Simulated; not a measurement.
5 insulators computed with a PAW code: gaps on the r2SCAN cells, dielectric constants (means over directions) by perturbation theory with PBEsol on its own cells. Computed values for non-magnetic cells; some structures come from databases, others from prototypes and may be hypothetical.

```json
{"solid": "SiO2 (P3_221)", "gap, HSE06 (eV)": "7.78", "ε∞": "2.5", "ε⁰": "4.7", "principal values of ε⁰": "5/5/5"}
{"solid": "MgO2 (Pa-3)", "gap, HSE06 (eV)": "6.35", "ε∞": "3.1", "ε⁰": "6.6", "principal values of ε⁰": "7/7/7"}
{"solid": "AlGaO3 (corundum sites, R32)", "gap, HSE06 (eV)": "6.03", "ε∞": "3.8", "ε⁰": "12.8", "principal values of ε⁰": "11/11/16"}
{"solid": "BaO2 (I4/mmm)", "gap, HSE06 (eV)": "3.82", "ε∞": "3.7", "ε⁰": "16.2", "principal values of ε⁰": "15/17/17"}
{"solid": "HfO2 (cubic fluorite sites, Fm-3m)", "gap, HSE06 (eV)": "5.41", "ε∞": "5.4", "ε⁰": "36.8", "principal values of ε⁰": "37/37/37"}
```

Problem. How much of each static constant comes from the ions?

Solution. ε⁰ − ε∞, and its share of ε⁰: SiO2 (P3_221) 2.2 (47 %); MgO2 (Pa-3) 3.5 (53 %); AlGaO3 (corundum sites, R32) 9.0 (70 %); BaO2 (I4/mmm) 12.5 (77 %); HfO2 (cubic fluorite sites, Fm-3m) 31.4 (85 %).

Problem. Which offers the best trade of gap against dielectric constant, by the product E_g × ε⁰?

Solution. HfO2 (cubic fluorite sites, Fm-3m) 199; AlGaO3 (corundum sites, R32) 77; BaO2 (I4/mmm) 62; MgO2 (Pa-3) 42; SiO2 (P3_221) 37 (eV). HfO2 (cubic fluorite sites, Fm-3m) leads; band offsets, defects and phase stability (only zone-centre modes were computed), which decide a real choice, aren't in these numbers.

Problem. How thick may a film of MgO2 (Pa-3) be for an equivalent oxide thickness of 1.0 nm (3.9 for amorphous SiO₂)?

Solution. t = EOT × ε⁰/3.9 = 1.0 × 6.6/3.9 = 1.7 nm.

Spin-orbit coupling is left out, which matters wherever the heavy atoms make up the band edges.

The meshes of the hybrids are coarse, so their gaps aren't converged to the digits shown.

For a response run the program warns that the ground state's bands aren't all converged, so ε∞ carries an extra error.

Cost: 28 timed runs behind this took 1.3 s to 7.9 min of wall time each (median 44 s), on 2 to 4 threads of various AMD EPYC, Arm Neoverse and Intel Xeon processors, plus one NVIDIA H100 GPU for 3 of the runs. Among them: PBE band structure (5 runs), 1.3 to 13 s each on 2 to 4 threads; HSE06 single point (5 runs), 56 s to 7.9 min each on 2 to 4 threads, plus one NVIDIA H100 GPU for 2 of the runs. Launch command of the longest: `dft run input.yaml --threads 4 --pin off --max-ram 7372MiB --backend cpu --events-out ev --progress --plain --runs-dir out`. Each time covers all that its run computed. The hosts were shared, and the program was a development build.
